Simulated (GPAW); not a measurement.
# GaAs (P6_3mc) in GPAW: settings compared

Aim: see how the results for GaAs move with the level of theory and the settings. Levels: rSCAN, GLLB-SC, vdW-DF, PBE. Tasks: band structure, equation of state.

Program: GPAW 26.7.0. These are calculated values, not measurements. Logs are shortened: lines on timing, memory, paths and dates and some standing lists are left out, and cuts for length are marked. The log counts tension as positive stress, the text compression.

### 1 Starting point

Symmetry: P6_3mc, No. 186, hexagonal system. The conventional cell has a = 3.994 Å, b = 3.994 Å, c = 6.586 Å, α = 90.00°, β = 90.00°, γ = 120.00°. As (site symmetry 3m) has 4 Ga at 2.45 to 2.46 Å as nearest neighbours. Ga (site symmetry 3m) is surrounded by 4 As at 2.45 to 2.46 Å.

Measurements of this composition are mostly on another form, of space group No. 216.

### 2 Band structure, rSCAN, spin-orbit coupling, no magnetisation

run.py reads:

```python
import numpy as np
from ase.dft.bandgap import bandgap
from ase.io import read, write
from ase.units import GPa
from gpaw import GPAW, PW
from gpaw.spinorbit import soc_eigenstates

atoms = read('GaAs.xyz')

calc = GPAW(mode=PW(600),
            xc='MGGA_X_RSCAN+MGGA_C_RSCAN',
            kpts={'size': (6, 6, 3), 'gamma': True},
            occupations={'name': 'fermi-dirac', 'width': 0.05},
            nbands=18,
            convergence={'density': 1e-05, 'energy': 1e-05},
            maxiter=150,
            txt='gpaw.txt')
atoms.calc = calc
energy = atoms.get_potential_energy()
forces = atoms.get_forces()
stress = atoms.get_stress()
calc.write('gs.gpw')
write('result.traj', atoms)
print(f'Energy: {energy:.6f} eV')
print('Forces (eV/A):')
print(forces.round(4))
print('Stress (GPa):', (stress / GPa).round(3))
print('Fermi level:', round(calc.get_fermi_level(), 4), 'eV')
print(f'Gap: {bandgap(calc)[0]:.4f} eV, direct: {bandgap(calc, direct=True)[0]:.4f} eV')

path = atoms.cell.bandpath('GMKGALHA,LM,KH', npoints=100, eps=1e-4)
bs_calc = calc.fixed_density(kpts=path, symmetry='off', nbands=34,
                             convergence={'bands': 'CBM+6.0', 'eigenstates': 1e-6}, txt='bands.txt')
bs = bs_calc.band_structure()
bs.write('bs.json')
print(f'Gap on the path: {bandgap(bs_calc)[0]:.4f} eV')

soc = soc_eigenstates(bs_calc, theta=0, phi=0, ignore_xc_potential=True)
np.savetxt('soc_bands.dat', soc.eigenvalues(), fmt='%.4f')
mesh = soc_eigenstates('gs.gpw', theta=0, phi=0, ignore_xc_potential=True)
np.savetxt('soc_mesh.dat', mesh.eigenvalues(), fmt='%.4f')
print('Fermi level with spin-orbit coupling:', round(mesh.fermi_level, 4), 'eV')
```

GaAs.xyz reads:

```xyz
4
Lattice="3.9935904432 0.0000000000 0.0000000000 -1.9967952216 3.4585507761 0.0000000000 0.0000000000 0.0000000000 6.5861091900" Properties=species:S:1:pos:R:3 pbc="T T T"
As     1.9967952218      1.1528502586      5.7563641512
As    -0.0000000002      2.3057005175      2.4633095562
Ga     1.9967952218      1.1528502586      3.2929498759
Ga    -0.0000000002      2.3057005175      6.5860044709
```

Potentials or basis: GPAW PAW data sets (gpaw-data 1.2.1), pw.

The run is started by

```bash
> OMP_NUM_THREADS=1 python run.py
```

gpaw.txt:

```text
__  _  _
 | _ |_)|_||  |
 |__||  | ||/\| - 26.7.0

Input parameters:
  mode=PW(ecut=600.0),
  convergence={'density': 1e-05, 'energy': 1e-05},
  kpts=MonkhorstPack(size=(6, 6, 3), gamma=True),
  maxiter=150,
  nbands=18,
  occupations=Occupations(name='fermi-dirac', width=0.05),
  xc=XC(name='MGGA_X_RSCAN+MGGA_C_RSCAN')

Diagonalizing LCAO Hamiltonian
Converting LCAO to pw mode

        Ga
            As

            Ga
        As

Atoms  # Å, Bohr magnetons
|   | symbol |         x |        y |        z |    initial magnetic moments |
|---|--------|-----------|----------|----------|-----------------------------|
| 0 |     As |  1.996795 | 1.152850 | 5.756364 | ( 0.0000,  0.0000,  0.0000) |
| 1 |     As | -0.000000 | 2.305701 | 2.463310 | ( 0.0000,  0.0000,  0.0000) |
| 2 |     Ga |  1.996795 | 1.152850 | 3.292950 | ( 0.0000,  0.0000,  0.0000) |
| 3 |     Ga | -0.000000 | 2.305701 | 6.586004 | ( 0.0000,  0.0000,  0.0000) |

Unit cell  # Å
| periodic |         x |        y |        z |  lengths |     angles |
|----------|-----------|----------|----------|----------|------------|
|      yes |  3.993590 | 0.000000 | 0.000000 | 3.993590 |  90.000000 |
|      yes | -1.996795 | 3.458551 | 0.000000 | 3.993590 |  90.000000 |
|      yes |  0.000000 | 0.000000 | 6.586109 | 6.586109 | 120.000000 |

Number of symmetries: 6
Symmetry operations  # r_c * U_cc + t_c -> r_c
|   | kind |            matrix            |
|---|------|------------------------------|
| 0 |  σ   |  1, 1, 0,  0,-1, 0,  0, 0, 1 |
| 1 |  E   |  1, 0, 0,  0, 1, 0,  0, 0, 1 |
| 2 |  C3  |  0, 1, 0, -1,-1, 0,  0, 0, 1 |
| 3 |  σ   |  0,-1, 0, -1, 0, 0,  0, 0, 1 |
| 4 |  σ   | -1, 0, 0,  1, 1, 0,  0, 0, 1 |
| 5 |  C3  | -1,-1, 0,  1, 0, 0,  0, 0, 1 |

BZ-sampling:
  Number of BZ points: 108
  Number of IBZ points: 17

  Monkhorst-Pack size: [6, 6, 3]
  Monkhorst-Pack shift: [0.08333333333333333, 0.08333333333333333, 0.0]

K-points  # in reciprocal-cell coordinates
|     |                                coordinates |     weight |
|-----|--------------------------------------------|------------|
|   0 | (  0.00000000,   0.00000000,   0.00000000) | 0.00925926 |
|   1 | (  0.00000000,   0.00000000,   0.33333333) | 0.01851852 |
|   2 | (  0.16666667,   0.00000000,  -0.33333333) | 0.05555556 |
|   3 | (  0.16666667,   0.00000000,   0.00000000) | 0.05555556 |
|   4 | (  0.16666667,   0.00000000,   0.33333333) | 0.05555556 |
|   5 | (  0.33333333,  -0.16666667,   0.00000000) | 0.05555556 |
|   6 | (  0.33333333,  -0.16666667,   0.33333333) | 0.11111111 |
|   7 | (  0.33333333,   0.00000000,  -0.33333333) | 0.05555556 |
|   8 | (  0.33333333,   0.00000000,   0.00000000) | 0.05555556 |
|   9 | (  0.33333333,   0.00000000,   0.33333333) | 0.05555556 |
| ... |                                            |            |
|  16 | (  0.50000000,   0.50000000,   0.33333333) | 0.05555556 |

Plane wave coefficients: 3051
Cutoff: 600.0 eV

Spin-components: 1 (collinear spins)
Bands:           18
Projectors:      20
Spin-degeneracy: 2
Datatype:        complex128

Parallelization:
  kpt:    1
  domain: 1
  band:   1

Density:
  Valence electrons: 16.0
  Components: 1
  Grid points: [24 24 40]
  Charge: 0.0  # |e|

Potential:
  Grid points: [24 24 40]

species:
  As:
    name:    Arsenic
    Z:       33.0
    valence: 5
    core:    28
    charge:  0.0  # [|e|]
    compensation charges:
      type: gauss
      rc: 0.33  # [Å]
      lmax: 2
    cutoffs:
      filter: 1.87  # [Å]
      core: 2.96  # [Å]
    projectors
    | kind |    occ | energy [eV] | rcut [Å] |
    |------|--------|-------------|----------|
    |   4s |  2.000 |     -14.487 |    1.058 |
    |   4p |  3.000 |      -5.196 |    1.058 |
    |    s |        |      12.725 |    1.058 |
    |    p |        |      22.016 |    1.058 |
    |    d |        |       0.000 |    1.058 |

    Using partial waves for As as LCAO basis

  Ga:
    name:    Gallium
    Z:       31.0
    valence: 3
    core:    28
    charge:  0.0  # [|e|]
    compensation charges:
      type: gauss
      rc: 0.37  # [Å]
      lmax: 2
    cutoffs:
      filter: 2.06  # [Å]
      core: 4.17  # [Å]
    projectors
    | kind |    occ | energy [eV] | rcut [Å] |
    |------|--------|-------------|----------|
    |   4s |  2.000 |      -8.945 |    1.164 |
    |   4p |  1.000 |      -2.580 |    1.164 |
    |    s |        |      18.266 |    1.164 |
    |    p |        |      24.631 |    1.164 |
    |    d |        |       0.000 |    1.164 |

    Using partial waves for Ga as LCAO basis

Reference energy: -228775.290258  # eV

eigensolver:
  PPCG
  Converge bands: occupied
  niter=2

density mixing:
  MSR1-Mixer
  Pratt-step length: 0.05
  Maximum mixing coefficient: 0.75
  Old densities: 10
  SVD Regularization: 0.005
  Good broyden scale: 1.0
  Trust region scale: 1.0
  Backstep threshold: 4.0
  History deletion threshold: 6.0
  Fourier metric: weight=20.0, sigma=0.015

occupation numbers:
  Fermi-Dirac:
    width: 0.0500  # eV

poisson solver:
  ecut: 4800.0  # eV

xc functional:
  name: MGGA_X_RSCAN+MGGA_C_RSCAN with 2 nearest neighbor stencil

convergence criteria:
- Maximum integral of absolute [dens]ity change: 1e-05 electrons / valence electron
- Maximum [total energy] change in last 3 cyles: 1e-05 eV / valence electron
- Maximum integral of absolute [eigenst]ate change: 4e-08 eV^2 / valence electron
maximum number of iterations: 150

SCF iterations
|iter     | |      energy | eigst |  dens |
|---------|-|-------------|-------|-------|
|iter:   1| |  -86.785269 | -0.65 |       |
|iter:   2| |  -83.772716 | -1.94 | -0.91 |
|iter:   3| |-2030541.098099 | +5.56 | -0.90 |
|iter:   4| |  -71.772921 | +1.99 | +2.28 |
|iter:   5| |  -83.656624 | +0.64 | -0.51 |
|iter:   6| |  -83.795283 | -1.02 | -1.37 |
|iter:   7| |  -83.797013 | -2.73 | -1.90 |
|iter:   8| |  -83.794070 | -3.66 | -1.99 |
|iter:   9| |  -83.794074 | -4.93 | -2.58 |
|iter:  10| |  -83.794060c| -6.16 | -3.00 |
|iter:  11| |  -83.794056c| -7.09 | -3.30 |
|iter:  12| |  -83.794053c| -7.18 | -3.46 |
|iter:  13| |  -83.794053c| -7.69c| -3.76 |
|iter:  14| |  -83.794053c| -7.50c| -4.11 |
|iter:  15| |  -83.794053c| -7.75c| -4.56 |
|iter:  16| |  -83.794053c| -8.54c| -5.80c|

Converged in 16 steps
Energy contributions relative to reference atoms: (reference = -228775.290258)

Energy contributions:
  Kinetic:          49.467336
  Coulomb:         -43.215724
  Zero:             -0.009145
  External:          0.000000
  Xc:              -90.036519
  Entropy:          -0.000002
  Spinorbit:         0.000000
  ----------------------------
  Free energy:     -83.794053
  Extrapolated:    -83.794053

dipole moment: (-0.000034, -0.000059, 20.618979)  # |e|*Ang

Fermi level: 5.163
Eigenvalues  # (at kpt = [0.000, 0.000, 0.000])
| band index |      eig [eV] | occ [0-2] |
|------------|---------------|-----------|
|          0 |        -8.573 |     2.000 |
|          1 |        -6.900 |     2.000 |
|          2 |        -2.199 |     2.000 |
|          3 |         3.372 |     2.000 |
|          4 |         3.372 |     2.000 |
|          5 |         4.470 |     2.000 |
[... 8 lines left out ...]
|         14 |        10.457 |     0.000 |
|         15 |        12.519 |     0.000 |
|        ... |               |           |
|         17 |        13.156 |     0.000 |

Gap: 0.982 eV
Transition (v -> c):
  (s=0, k=0, n=7, [0.00, 0.00, 0.00]) -> (s=0, k=0, n=8, [0.00, 0.00, 0.00])
No difference between direct/indirect transitions

Forces  # eV/Ang
|        x |        y |        z |
|----------|----------|----------|
| -0.00000 |  0.00000 | -0.01887 |  # As   0
|  0.00000 |  0.00000 | -0.01887 |  # As   1
| -0.00000 | -0.00000 |  0.01886 |  # Ga   2
|  0.00000 |  0.00000 |  0.01886 |  # Ga   3

Stress tensor  # eV/Ang^3
|         x |         y |         z |
|-----------|-----------|-----------|
| -0.003879 | -0.000000 | -0.000000 |
| -0.000000 | -0.003879 |  0.000000 |
| -0.000000 |  0.000000 | -0.003088 |

# Writing to gs.gpw (mode='')
```

stdout:

```text
Energy: -83.794053 eV
Forces (eV/A):
[[-0.      0.     -0.0189]
 [ 0.      0.     -0.0189]
 [-0.     -0.      0.0189]
 [ 0.      0.      0.0189]]
Stress (GPa): [-0.622 -0.622 -0.495  0.    -0.    -0.   ]
Fermi level: 5.1627 eV
Gap: 0.9824 eV, direct: 0.9824 eV
Gap on the path: 0.9824 eV
Fermi level with spin-orbit coupling: 5.2068 eV
```

bands.txt:

```text
Diagonalizing LCAO Hamiltonian
Converting LCAO to pw mode
convergence criteria:
- Maximum integral of absolute [eigenst]ate change: 1e-06 eV^2 / valence electron
maximum number of iterations: 150

SCF iterations
|iter     | |      energy | eigst |  dens |
|---------|-|-------------|-------|-------|
[... 105 lines left out ...]
         [0.33333333, 0.33333333, 0.        ],
         [0.33333333, 0.33333333, 0.07142857],
         [0.33333333, 0.33333333, 0.14285714],
         [0.33333333, 0.33333333, 0.21428571],
         [0.33333333, 0.33333333, 0.28571429],
         [0.33333333, 0.33333333, 0.35714286],
         [0.33333333, 0.33333333, 0.42857143],
         [0.33333333, 0.33333333, 0.5       ]])),
  maxiter=150,
  nbands=34,
  occupations=Occupations(name='fermi-dirac', width=0.05),
  symmetry=Symmetry(point_group=False, time_reversal=False),
  xc=XC(name='MGGA_X_RSCAN+MGGA_C_RSCAN')
```

Run time: 4 min. Hardware: 1 thread of Arm Neoverse V2, shared host; peak memory 0.55 GiB.

Results:

```yaml
Free_energy: -83.7941 eV
Pressure: 0.6 GPa
Largest_force: 0.019 eV/Å
Band_gap_on_the_k_mesh: 0.87 eV, direct
Band_gap_along_the_path: 0.87 eV, direct
```

Forces in eV/Å, atoms in the order of the input:
```
As   0.000  0.000 -0.019
As   0.000  0.000 -0.019
Ga   0.000  0.000  0.019
Ga   0.000  0.000  0.019
```

Stress tensor (GPa, compression positive):
```
0.62 0.00 0.00
0.00 0.62 0.00
0.00 0.00 0.49
```

Levels at the corners of the path, in eV from the valence-band top:
```csv
point,band 14,band 15,band 16,band 17,band 18,band 19
Γ,-0.10,0.00,0.00,0.87,0.87,0.98
M,-2.58,-1.37,-1.37,1.50,1.50,2.59
K,-3.23,-3.00,-3.00,2.37,2.37,4.86
Γ,-0.10,0.00,0.00,0.87,0.87,0.98
A,-0.74,-0.74,-0.74,1.73,1.73,1.73
L,-2.24,-2.24,-2.24,1.48,1.48,1.48
H,-1.94,-1.90,-1.90,2.29,2.29,2.33
A,-0.74,-0.74,-0.74,1.73,1.73,1.73
L,-2.24,-2.24,-2.24,1.48,1.48,1.48
M,-2.58,-1.37,-1.37,1.50,1.50,2.59
K,-3.23,-3.00,-3.00,2.37,2.37,4.86
H,-1.94,-1.90,-1.90,2.29,2.29,2.33
```

Caveat: spin-orbit coupling was added after a scalar SCF, so levels and gaps hold it while energy, forces, pressure and moments don't; this program's spin-orbit splittings come out too wide for heavy elements; the PAW data sets were made with another functional, which shifts forces and pressure a little.

### 3 Band structure, GLLB-SC

run.py reads:

```python
from ase.dft.bandgap import bandgap
from ase.io import read, write
from gpaw import GPAW, PW

atoms = read('GaAs.cif')

calc = GPAW(mode=PW(600),
            xc='GLLBSC',
            kpts={'size': (6, 6, 3), 'gamma': True},
            occupations={'name': 'fermi-dirac', 'width': 0.05},
            nbands=18,
            convergence={'density': 1e-05, 'energy': 1e-05},
            maxiter=150,
            txt='gpaw.txt')
atoms.calc = calc
energy = atoms.get_potential_energy()
calc.write('gs.gpw')
write('result.traj', atoms)
print('Fermi level:', round(calc.get_fermi_level(), 4), 'eV')
print(f'Gap: {bandgap(calc)[0]:.4f} eV, direct: {bandgap(calc, direct=True)[0]:.4f} eV')

path = atoms.cell.bandpath('GMKGALHA,LM,KH', npoints=100, eps=1e-4)
bs_calc = calc.fixed_density(kpts=path, symmetry='off', nbands=34,
                             convergence={'bands': 'CBM+6.0', 'eigenstates': 1e-6}, txt='bands.txt')
bs = bs_calc.band_structure()
bs.write('bs.json')
print(f'Gap on the path: {bandgap(bs_calc)[0]:.4f} eV')

homo, lumo = bs_calc.get_homo_lumo()
response = calc.hamiltonian.xc.response
dxc_pot = response.calculate_discontinuity_potential(homo, lumo)
ks_gap, dxc = bs_calc.hamiltonian.xc.response.calculate_discontinuity(dxc_pot)
print(f'Kohn-Sham gap {ks_gap:.4f} eV, discontinuity {dxc:.4f} eV, gap {ks_gap + dxc:.4f} eV')
```

GaAs.cif reads:

```cif
data_GaAs
_cell_length_a 3.99359044
_cell_length_b 3.99359044
_cell_length_c 6.58610919
_cell_angle_alpha 90.00000000
_cell_angle_beta 90.00000000
_cell_angle_gamma 120.00000000
_space_group_name_H-M_alt 'P1'
_space_group_name_Hall 'P 1'
_space_group_IT_number 1
loop_
_space_group_symop_operation_xyz
'x,y,z'
loop_
_atom_site_label
_atom_site_type_symbol
_atom_site_symmetry_multiplicity
_atom_site_Wyckoff_symbol
_atom_site_fract_x
_atom_site_fract_y
_atom_site_fract_z
_atom_site_occupancy
As1 As 1 a 0.6666666667 0.3333333333 0.8740159000 1
As2 As 1 a 0.3333333333 0.6666666667 0.3740159000 1
Ga1 Ga 1 a 0.6666666667 0.3333333333 0.4999841000 1
Ga2 Ga 1 a 0.3333333333 0.6666666667 0.9999841000 1
```

Potentials or basis: the program's PAW data sets (release 1.2.1) made for this functional, pw.

The run is started by

```bash
> OMP_NUM_THREADS=1 python run.py
```

Wall time 76 s (1 thread of Arm Neoverse V2, shared host); peak memory 0.44 GiB.

The run converged. Its results:

- Band gap on the k mesh with the derivative discontinuity: 0.98 eV
- Band gap of the Kohn-Sham levels: 0.74 eV
- Derivative discontinuity: 0.23 eV

Levels at the corners of the path, in eV from the valence-band top:
| point | band 4 | band 5 | band 6 | band 7 | band 8 | band 9 | band 10 | band 11 | band 12 | band 13 |
| --- | --- | --- | --- | --- | --- | --- | --- | --- | --- | --- |
| Γ | -1.20 | -1.20 | -0.17 | 0.00 | 0.00 | 0.74 | 0.92 | 3.70 | 3.70 | 4.06 |
| M | -5.70 | -3.99 | -2.63 | -2.33 | -1.17 | 1.49 | 2.48 | 3.93 | 4.73 | 5.75 |
| K | -6.12 | -4.41 | -2.97 | -2.97 | -2.75 | 2.40 | 4.83 | 4.83 | 6.58 | 6.58 |
| Γ | -1.20 | -1.20 | -0.17 | 0.00 | 0.00 | 0.74 | 0.92 | 3.70 | 3.70 | 4.06 |
| A | -4.15 | -0.68 | -0.68 | -0.68 | -0.68 | 1.65 | 1.65 | 4.48 | 4.48 | 4.48 |
| L | -6.57 | -2.13 | -2.13 | -2.02 | -2.02 | 1.47 | 1.47 | 3.09 | 3.09 | 7.00 |
| H | -6.56 | -3.74 | -3.74 | -1.67 | -1.67 | 2.23 | 2.23 | 4.91 | 4.91 | 6.36 |
| A | -4.15 | -0.68 | -0.68 | -0.68 | -0.68 | 1.65 | 1.65 | 4.48 | 4.48 | 4.48 |
| L | -6.57 | -2.13 | -2.13 | -2.02 | -2.02 | 1.47 | 1.47 | 3.09 | 3.09 | 7.00 |
| M | -5.70 | -3.99 | -2.63 | -2.33 | -1.17 | 1.49 | 2.48 | 3.93 | 4.73 | 5.75 |
| K | -6.12 | -4.41 | -2.97 | -2.97 | -2.75 | 2.40 | 4.83 | 4.83 | 6.58 | 6.58 |
| H | -6.56 | -3.74 | -3.74 | -1.67 | -1.67 | 2.23 | 2.23 | 4.91 | 4.91 | 6.36 |

Caveat: the GLLB-SC gap is the Kohn-Sham gap of the path plus the derivative discontinuity; a model potential gives levels but no total energy.

(Part 1 of 2 ends here.)
